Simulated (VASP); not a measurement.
Wanted: an ASE script for a VASP 6.6.1 run.

```
Task                   : single point
Functional             : PBE
Potentials or basis    : VASP PAW PBE potentials, release 64 (Mn_pv, O, H)
Cutoff                 : 520 eV
k mesh                 : 9 × 9 × 6
Occupations            : gaussian, width 0.05 eV
Spin                   : collinear spin, ferromagnetic start
Starting moments       : [4.0, 0.0, 0.0, 0.0, 0.0] μB
Further INCAR settings : ALGO = Normal; EDIFF = 1.00e-06; NBANDS = 26
```

The structure of MnH2O2 (Pyrochroite) lies in MnH2O2.cif:

```cif
data_MnH2O2
_cell_length_a 3.25000000
_cell_length_b 3.25000000
_cell_length_c 4.48000000
_cell_angle_alpha 90.00000000
_cell_angle_beta 90.00000000
_cell_angle_gamma 120.00000000
_space_group_name_H-M_alt 'P-3m1'
_space_group_name_Hall '-P 3 2"'
_space_group_IT_number 164
loop_
_space_group_symop_operation_xyz
'x,y,z'
'-x,-y,-z'
'-y,x-y,z'
'y,-x+y,-z'
'-x+y,-x,z'
'x-y,x,-z'
'y,x,-z'
'-y,-x,z'
'x-y,-y,-z'
'-x+y,y,z'
'-x,-x+y,-z'
'x,x-y,z'
loop_
_atom_site_label
_atom_site_type_symbol
_atom_site_symmetry_multiplicity
_atom_site_Wyckoff_symbol
_atom_site_fract_x
_atom_site_fract_y
_atom_site_fract_z
_atom_site_occupancy
Mn1 Mn 1 a 0.0000000000 0.0000000000 0.0000000000 1
O1 O 2 d 0.6666666667 0.3333333333 0.7740000000 1
H1 H 2 d 0.6666666667 0.3333333333 0.5540000000 1
```

One way to write it, as run:

run.py

```python
from ase.calculators.vasp import Vasp
from ase.dft.bandgap import bandgap
from ase.io import read

atoms = read('MnH2O2.cif', primitive_cell=True, subtrans_included=False)
atoms.set_initial_magnetic_moments([4.0, 0.0, 0.0, 0.0, 0.0])
calc = Vasp(
    directory='calc',
    xc='pbe',
    pp='PBE',
    setups='materialsproject',
    prec='Accurate',
    encut=520,
    ediff=1e-06,
    ismear=0,
    sigma=0.05,
    lreal=False,
    lasph=True,
    nelm=100,
    algo='Normal',
    isif=2,
    lwave=False,
    lcharg=True,
    ispin=2,
    lorbit=11,
    lmaxmix=4,
    lelf=True,
    lvhar=True,
    kpts=[9, 9, 6],
    gamma=True,
    nbands=26,
)
atoms.calc = calc

print('energy (eV):', atoms.get_potential_energy())
print('free energy (eV):', atoms.get_potential_energy(force_consistent=True))
print('forces (eV/A):')
print(atoms.get_forces())
print('stress (eV/A^3, Voigt):', atoms.get_stress())
print('Fermi level (eV):', calc.get_fermi_level())
print('moment (muB):', atoms.get_magnetic_moment())
print('site moments (muB):', atoms.get_magnetic_moments())
gap, top, bottom = bandgap(calc)
print('band gap (eV):', gap, 'from (spin, k, band)', top, 'to', bottom)
```

Potentials or basis: VASP PAW PBE potentials, release 64 (Mn_pv, O, H).

Launch:

```bash
$ python run.py
```

It gave:

The pressure is 11.2 GPa and the largest force is 1.266 eV/Å. The band gap on the k mesh is 0.29 eV, indirect (least direct gap 0.47 eV), the net moment is 5.00 μB per cell and the site moments are Mn +4.48; O +0.10; H +0.01 μB. The valence electrons inside the program's atomic spheres are Mn 11.39; O 5.13; H 0.72.

Caveat: an odd mesh through Γ misses points on the zone boundary, where band edges often lie; a cell with one magnetic atom can't hold antiferromagnetic order, which such compounds often take; forces of over 1 eV/Å show positions far from the minimum, so gaps and moduli don't describe the material at rest.

Wall time 44 s on 1 thread of Intel(R) Xeon(R) 6975P-C (Granite Rapids) (shared host), peak memory 0.23 GiB.
